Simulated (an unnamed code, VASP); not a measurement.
# SnO2: VASP beside the unnamed code

Aim: how closely do two programs agree when they are given the same cell, functional and k mesh? The cell is taken from a series of runs on this material, whose earlier steps may have relaxed, scaled, displaced or heated it; both programs get it as it stands.

Main program and level: unnamed code; plane waves, with VASP 6.6.1 beside it; HSE06.

**1. The starting structure**

Symmetry: I4_1/amd, No. 141, tetragonal system. The conventional cell has a = 3.973 Å, b = 3.973 Å, c = 10.181 Å, α = 90.00°, β = 90.00°, γ = 90.00°. Nearest to Sn lie 6 O at 2.04 to 2.07 Å. Nearest to O lie 3 Sn at 2.04 to 2.07 Å. Farther neighbours and most contacts between anions are not listed.

**2. VASP: single point, HSE06**

A single point takes one fixed geometry, so differences don't come from the geometry; what else differs is listed under the comparison.

Lines of VASP's logs that name or quote its potential files are left out.

The run reads the wave functions of an earlier VASP run, which isn't shown here.

The input, INCAR:

```
SYSTEM = SnO2
PREC = Accurate
ENCUT = 520
EDIFF = 1E-06
NELM = 100
ISMEAR = 0
SIGMA = 0.01
LREAL = .FALSE.
ALGO = Normal
LHFCALC = .TRUE.
AEXX = 0.25
GGA = PE
HFSCREEN = 0.208
LASPH = .TRUE.
NBANDS = 32
PRECFOCK = Fast
LORBIT = 11
LWAVE = .FALSE.
LCHARG = .FALSE.
KPAR = 16
ISIF = 2
```

The input, POSCAR:

```
SnO2
1.0
   -1.9862652599      1.9862652599      5.0907216060
    1.9862652599     -1.9862652599      5.0907216060
    1.9862652599      1.9862652599     -5.0907216060
Sn O
2 4
Direct
    0.7500000000      0.2500000000      0.5000000000
    0.0000000000      0.0000000000      0.0000000000
    0.7970092134      0.7970092134      0.0000000000
    0.9529907866      0.4529907866      0.5000000000
    0.2029907866      0.2029907866      0.0000000000
    0.5470092134      0.0470092134      0.5000000000
```

The input, KPOINTS:

```
Automatic mesh
0
Gamma
6 6 6
0 0 0
```

Potentials, in the order of the species: Sn_d and O (PBE family, release 64).

Command:

```
mpirun -np 16 vasp_std
```

Numbers of over 12 decimals in the logs are rounded to 6 here.

The program printed:

```text
[banner, memory and clock lines left out]
running   16 mpi-ranks, on    1 nodes
 distrk:  each k-point on    1 cores,   16 groups
 distr:  one band on    1 cores,    1 groups

 POSCAR found type information on POSCAR SnO
 POSCAR found :  2 types and       6 ions
|                                                                             |
|           W    W    AA    RRRRR   N    N  II  N    N   GGGG   !!!           |
|           W    W   A  A   R    R  NN   N  II  NN   N  G    G  !!!           |
|           W    W  A    A  R    R  N N  N  II  N N  N  G       !!!           |
|           W WW W  AAAAAA  RRRRR   N  N N  II  N  N N  G  GGG   !            |
|           WW  WW  A    A  R   R   N   NN  II  N   NN  G    G                |
|           W    W  A    A  R    R  N    N  II  N    N   GGGG   !!!           |
|                                                                             |
|     For optimal performance we recommend to set                             |
|       NCORE = 2 up to number-of-cores-per-socket                            |
|     NCORE specifies how many cores store one orbital (NPAR=cpu/NCORE).      |
|     This setting can greatly improve the performance of VASP for DFT.       |
|     The default, NCORE=1 might be grossly inefficient on modern             |
|     multi-core architectures or massively parallel machines. Do your        |
|     Unfortunately you need to use the default for GW and RPA                |
|     calculations (for HF NCORE is supported but not extensively tested      |
|     yet).                                                                   |
|                                                                             |

 LDA part: xc-table for (Slater+PW92), standard interpolation
 found WAVECAR, reading the header
 POSCAR, INCAR and KPOINTS ok, starting setup
 FFT: planning ... GRIDC
 FFT: planning ... GRID_SOFT
 FFT: planning ... GRID
 reading WAVECAR
 the WAVECAR file was read successfully
 initial charge from wavefunction
 entering main loop
       N       E                     dE             d eps       ncg     rms          rms(c)
DAV:   1    -0.469417000380E+02   -0.46942E+02   -0.11193E+00  2216   0.972E+00    0.136E+00
DAV:   2    -0.469643893755E+02   -0.22689E-01   -0.10529E-01  2376   0.256E+00    0.120E+00
DAV:   3    -0.469604110680E+02    0.39783E-02   -0.87699E-03  3312   0.110E+00    0.828E-01
DAV:   4    -0.469597436802E+02    0.66739E-03   -0.22627E-03  2864   0.371E-01    0.504E-01
DAV:   5    -0.469594330403E+02    0.31064E-03   -0.22126E-04  2296   0.153E-01    0.296E-01
DAV:   6    -0.469593308103E+02    0.10223E-03   -0.81492E-05  2328   0.806E-02    0.174E-01
DAV:   7    -0.469593015140E+02    0.29296E-04   -0.17040E-05  2792   0.454E-02    0.105E-01
DAV:   8    -0.469592929920E+02    0.85219E-05   -0.67155E-06  2520   0.307E-02    0.632E-02
DAV:   9    -0.469592911059E+02    0.18861E-05   -0.21807E-06  1800   0.176E-02    0.382E-02
DAV:  10    -0.469592908756E+02    0.23039E-06   -0.19222E-06  1704   0.126E-02
   1 F= -.46959291E+02 E0= -.46959291E+02  d E =-.584111E-35
```

OUTCAR, selected parts (step 2):

```text
ion  position               nearest neighbor table
   1  0.750  0.250  0.500-   3 2.04   5 2.04   3 2.04   5 2.04   4 2.07   6 2.07   2 3.23   2 3.23
                             2 3.23   2 3.23
   2  0.000  0.000  0.000-   6 2.04   4 2.04   6 2.04   4 2.04   3 2.07   5 2.07   1 3.23   1 3.23
                             1 3.23   1 3.23
   3  0.797  0.797  0.000-   1 2.04   1 2.04   2 2.07
   4  0.953  0.453  0.500-   2 2.04   2 2.04   1 2.07
   5  0.203  0.203  0.000-   1 2.04   1 2.04   2 2.07
   6  0.547  0.047  0.500-   2 2.04   2 2.04   1 2.07

  LATTYP: Found a body centered tetragonal cell.
 ALAT       =     3.9725305198
 C/A-ratio  =     2.5629616088

 Subroutine GETGRP returns: Found 16 space group operations
 (whereof  8 operations were pure point group operations)

The static configuration has the point symmetry D_2d.
 The point group associated with its full space group is D_4h.

 Found     30 irreducible k-points:

   k-points           NKPTS =     30   k-points in BZ     NKDIM =    216   number of bands    NBANDS=     32

   dimension x,y,z NGX =    48 NGY =   48 NGZ =   48
   dimension x,y,z NGXF=    96 NGYF=   96 NGZF=   96

   ENCUT  =  520.0 eV  38.22 Ry    6.18 a.u.  10.81 10.81 10.81*2*pi/ulx,y,z

   NELECT =      52.0000    total number of electrons

 k-points in reciprocal lattice and weights: Automatic mesh
   0.00000000  0.00000000  0.00000000       0.005
   0.16666667 -0.00000000  0.00000000       0.037
   0.33333333  0.00000000 -0.00000000       0.037
   0.50000000  0.00000000  0.00000000       0.019
   0.16666667  0.16666667  0.00000000       0.037
   0.33333333  0.16666667  0.00000000       0.074
   0.50000000  0.16666667  0.00000000       0.074
  -0.33333333  0.16666667  0.00000000       0.074
  -0.16666667  0.16666667  0.00000000       0.019
[...]
-0.33333333 -0.33333333  0.33333333       0.009
   0.50000000  0.50000000  0.50000000       0.005

  exchange ACFDT corr.  =         0.00000000  see jH, gK, PRB 81, 115126

 average (electrostatic) potential at core
       1 -94.7683       2 -94.7683       3 -63.0171       4 -63.0171       5 -63.0171
       6 -63.0171

 E-fermi :   3.0243

 k-point     1 :       0.0000    0.0000    0.0000
  band No.  band energies     occupation
    ...
     22       2.0538      2.00000
     23       2.3116      2.00000
     24       2.3116      2.00000
     25       2.4745      2.00000
     26       2.4745      2.00000
     27       6.5279      0.00000
     28      10.7960      0.00000
     29      14.2606      0.00000
     30      14.9566      0.00000
     31      15.0092      0.00000
    ...

 k-point     2 :       0.1667   -0.0000    0.0000
  band No.  band energies     occupation
    ...
     22       1.6725      2.00000
     23       2.2218      2.00000
     24       2.2352      2.00000
     25       2.4148      2.00000
     26       2.4264      2.00000
     27       7.5025      0.00000
     28      10.8437      0.00000
     29      13.9747      0.00000
     30      14.8627      0.00000
     31      15.5109      0.00000
    ...

 k-point     3 :       0.3333    0.0000   -0.0000
  band No.  band energies     occupation
    ...
     22       1.7784      2.00000
     23       2.0997      2.00000
     24       2.2308      2.00000
     25       2.3585      2.00000
     26       2.5379      2.00000
     27       9.2351      0.00000
     28      11.0873      0.00000
     29      13.3858      0.00000
     30      14.4417      0.00000
     31      15.1449      0.00000
    ...

  Total        1.2700587      1.2700587      1.4474998      0.0000000      0.0000000      0.0000000
  in kB       25.3291455     25.3291455     28.8679047      0.0000000      0.0000000      0.0000000
  external PRESSURE =      26.5087319 kB  Pullay stress =       0.0000000 kB

  energy-cutoff  :      520.00
  volume of cell :       80.34
      direct lattice vectors                 reciprocal lattice vectors
    -1.986265260  1.986265260  5.090721606     0.000000000  0.251728714  0.098217903
     1.986265260 -1.986265260  5.090721606     0.251728714  0.000000000  0.098217903
     1.986265260  1.986265260 -5.090721606     0.251728714  0.251728714  0.000000000

 POSITION                                       TOTAL-FORCE (eV/Angst)
 -----------------------------------------------------------------------------------
     -0.00000      1.98627      2.54536         0.000000      0.000000      0.000000
      0.00000      0.00000      0.00000         0.000000      0.000000      0.000000
      0.00000      0.00000      8.11470        -0.000000      0.000000     -0.078766
     -0.00000      1.98627      4.61210         0.000000     -0.000000      0.078766
      0.00000      0.00000      2.06674        -0.000000      0.000000      0.078766
      0.00000      1.98627      0.47862         0.000000     -0.000000     -0.078766
 -----------------------------------------------------------------------------------
    total drift:                                0.000000     -0.000000     -0.000000

  FREE ENERGIE OF THE ION-ELECTRON SYSTEM (eV)
  ---------------------------------------------------
  free  energy   TOTEN  =       -46.9592908756 eV

  energy  without entropy=      -46.9592908756  energy(sigma->0) =      -46.95929088

 total charge
# of ion       s       p       d       tot
------------------------------------------
    1        0.853   1.116  10.404  12.372
    2        0.853   1.116  10.404  12.372
    3        1.563   3.550   0.000   5.113
    4        1.563   3.550   0.000   5.113
    5        1.563   3.550   0.000   5.113
    6        1.563   3.550   0.000   5.113
--------------------------------------------------
tot          7.958  16.431  20.808  45.196

[... 3 further parts left out ...]
```

The run ends at a pressure of 2.65 GPa, with forces up to 0.079 eV/Å.

(Part 1 of 2 ends here.)

[Lines on the potential files, build, host, timing and source positions are cut from VASP's logs without a mark.]

[Logs are printed without paths, hosts, clocks, repeated set-up lines and the standing remarks that a program may print on its own settings, such as how far it seeks lower states.]

[Hosts, paths, dates, database ids (printed as entryN), source tags and the programs' standing remarks are cut or masked in the printed files.]

[VASP runs that did not converge can be left out without a line of their own.]
